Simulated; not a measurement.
The cell is a 4-atom cell of CaCN2 started from a crystallographic database; cell and atoms were relaxed with r2SCAN+rVV10. The symmetry is R-3m (No. 166, trigonal); a = 3.660 Å, c = 14.795 Å in the conventional setting, 14.30 Å³ an atom. Ca has 6 N at 2.45 Å; C has 2 N at 1.23 Å; N has 1 C at 1.23 Å and 3 Ca at 2.45 Å.

4 runs of the program on this cell differ in the functional (and in the settings that go with it). Levels are in eV from each run's valence top; v1 is the last filled band, c1 the first empty one.

Run A, mean stress -0.3 GPa (compression positive):

| point | v5 | v3 | v1 | c1 | c2 | c3 |
| --- | --- | --- | --- | --- | --- | --- |
| Γ | -4.36 | -4.19 | -1.12 | 5.94 | 9.06 | 9.06 |
| T | -5.59 | -4.72 | 0.00 | 6.74 | 7.10 | 7.10 |
| H₂ | -5.41 | -5.01 | -0.92 | 7.94 | 8.00 | 8.78 |
| L | -6.08 | -4.87 | -0.54 | 6.37 | 8.25 | 9.41 |

Run B, mean stress +0.2 GPa (compression positive):

| point | v5 | v3 | v1 | c1 | c2 | c3 |
| --- | --- | --- | --- | --- | --- | --- |
| Γ | -4.29 | -4.10 | -1.11 | 5.59 | 8.61 | 8.61 |
| T | -5.47 | -4.65 | 0.00 | 6.40 | 6.69 | 6.69 |
| H₂ | -5.32 | -4.90 | -0.91 | 7.54 | 7.59 | 8.35 |
| L | -5.99 | -4.79 | -0.53 | 5.99 | 7.82 | 9.00 |

Run C, mean stress +3.4 GPa (compression positive):

| point | v5 | v3 | v1 | c1 | c2 | c3 |
| --- | --- | --- | --- | --- | --- | --- |
| Γ | -3.87 | -3.52 | -1.05 | 3.69 | 6.11 | 6.11 |
| T | -4.76 | -4.18 | 0.00 | 4.47 | 4.47 | 4.56 |
| H₂ | -4.80 | -4.28 | -0.83 | 5.33 | 5.34 | 5.98 |
| L | -5.29 | -4.32 | -0.46 | 3.88 | 5.46 | 6.60 |

Run D, mean stress -3.0 GPa (compression positive):

| point | v5 | v3 | v1 | c1 | c2 | c3 |
| --- | --- | --- | --- | --- | --- | --- |
| Γ | -3.88 | -3.46 | -1.07 | 3.34 | 5.97 | 5.97 |
| T | -4.57 | -4.20 | 0.00 | 4.17 | 4.37 | 4.37 |
| H₂ | -4.85 | -4.25 | -0.86 | 5.20 | 5.21 | 5.78 |
| L | -5.13 | -4.35 | -0.47 | 3.70 | 5.40 | 6.42 |

Question: Match the runs to LDA, PBE, DDH-PBE0, PBE0.

Answer: A is DDH-PBE0, B is PBE0, C is PBE, D is LDA. In order of the gap: LDA 3.34, PBE 3.69, PBE0 5.59, DDH-PBE0 5.94 eV.

Calculated for a static, non-magnetic cell.

The stress of a hybrid is loosely converged in these runs.

Timing: 7 timed runs behind this (inputs of 4 atoms) took 2.5 s to 2.1 min of wall time each (median 27 s), on 2 threads of Arm Neoverse V1. Of these: LDA single point, 2.5 s; PBE band structure, 3.2 s; r2SCAN+rVV10 relaxation, 36 s; PBE0 single point, 2 min. Launch command: `dft run input.yaml --threads 2 --pin off --max-ram 2211MiB --backend cpu --events-out ev --progress --plain --runs-dir out`. The times give a sense of scale, and aren't a controlled comparison. The hosts were shared with other jobs. The program was a development build.
